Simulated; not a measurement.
SnSb (Stistaite):

```
Sb Sn
1.0
     2.15341    1.24327    3.57375
    -2.15341    1.24327    3.57375
     0.00000   -2.48655    3.57375
Sb Sn
1 1
Direct
  0.50000 0.50000 0.50000
  0.00000 0.00000 0.00000
```

```yaml
Program: an electronic-structure code
Task: relaxation of cell and atoms
Functional: B3LYP
Potentials_or_basis: built-in PAW
Cutoff: "420 eV (not typed: the program's choice for these potentials)"
k_mesh: 4 × 4 × 4
Occupations: fermi-dirac, width 0.05 eV
Spin: no spin polarisation
```

At the start: volume 28.70 Å³/atom.

Where does the relaxation end?

It ends after 5 steps and the volume is 30.24 Å³/atom (+5.4 %); space group R-3m (No. 166, to 0.05 Å).

Step by step:
| step | energy change (eV) | largest force (eV/Å) | volume (Å³) |
| --- | --- | --- | --- |
| 1 | 0.0000 | 0.0000 | 57.41 |
| 2 | -0.0176 | 0.0000 | 62.39 |
| 3 | -0.0265 | 0.0000 | 60.69 |
| 4 | -0.0266 | 0.0000 | 60.48 |
| 5 | -0.0272 | 0.0000 | 60.48 |

Final structure:
```
Sb Sn
1.0
     2.19348    1.26641    3.62893
    -2.19348    1.26641    3.62893
     0.00000   -2.53281    3.62893
Sb Sn
1 1
Direct
  0.50000 0.50000 0.50000
  0.00000 0.00000 0.00000
```

Caveat: the k mesh is coarse (spacing up to 0.45 Å⁻¹), so the values aren't converged, least of all with exact exchange; the plane-wave basis is chosen anew once the cell has moved, so the energies of steps on either side of that aren't comparable; the PAW data sets come from PBE, with cores solved anew for the run's functional, which leaves a small shift of forces and pressure.

The B3LYP cell relaxation behind this (2 atoms in its input) took 78 s of wall time on 2 threads of Intel Xeon at 2.7 GHz, with a peak memory of 0.98 GiB. Launch command: `dft run input.yaml --threads 2 --pin off --max-ram 5632MiB --backend cpu --events-out ev --progress --plain --runs-dir out`. The host was shared, so the time is rough. The program was a development build.
